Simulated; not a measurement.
CaMgC2O6, a database entry at a rescaled volume

```
Ca Mg C O
1.0
     4.83026    0.00000    0.00000
    -2.41513    4.18312    0.00000
    -2.41513    1.39437    5.35790
Ca Mg C O
1 1 2 6
Direct
  0.00000 0.00000 0.00000
  0.50000 0.50000 0.50000
  0.75770 0.24230 0.27310
  0.24230 0.75770 0.72690
  0.03890 0.27900 0.26800
  0.72100 0.49190 0.26800
  0.50810 0.96110 0.26800
  0.96110 0.72100 0.73200
  0.27900 0.50810 0.73200
  0.49190 0.03890 0.73200
```

Method: r2SCAN, no spin polarisation; PAW, plane waves to 500 eV, 6×6×6 Γ-centred mesh, fermi-dirac occupations (width 0.1 eV), atoms fixed.

Problem. What does the stress say?

Solution. The pressure is -2.5 GPa (compression positive), so with the atoms held at these fractions the cell would first shrink. The principal stresses -3.0, -3.0, -1.4 GPa differ, so its shape would change too.

Problem. How is the charge shared?

Solution. Bader charges in e: Ca +1.68, Mg +1.78, C +2.36, O -1.36. In the mean C gives up most and O takes most.

Problem. Which atom feels the largest force, and which way?

Solution. The largest is on O6 (and as large on other atoms): 0.31 eV/Å, components (0.17, -0.23, 0.12). It makes 21° with the line to a nearest neighbour, C3 at 1.29 Å, pointing towards it.

Problem. Metal or insulator? Give the gap.

Solution. The gap is 5.83 eV, indirect (the least direct gap found is 6.18 eV).

Origin: a database entry at a rescaled volume.

Run time: the run behind this (10 atoms in its input) needed 90 s (wall time) on one thread (processor not recorded). The program was a development build.
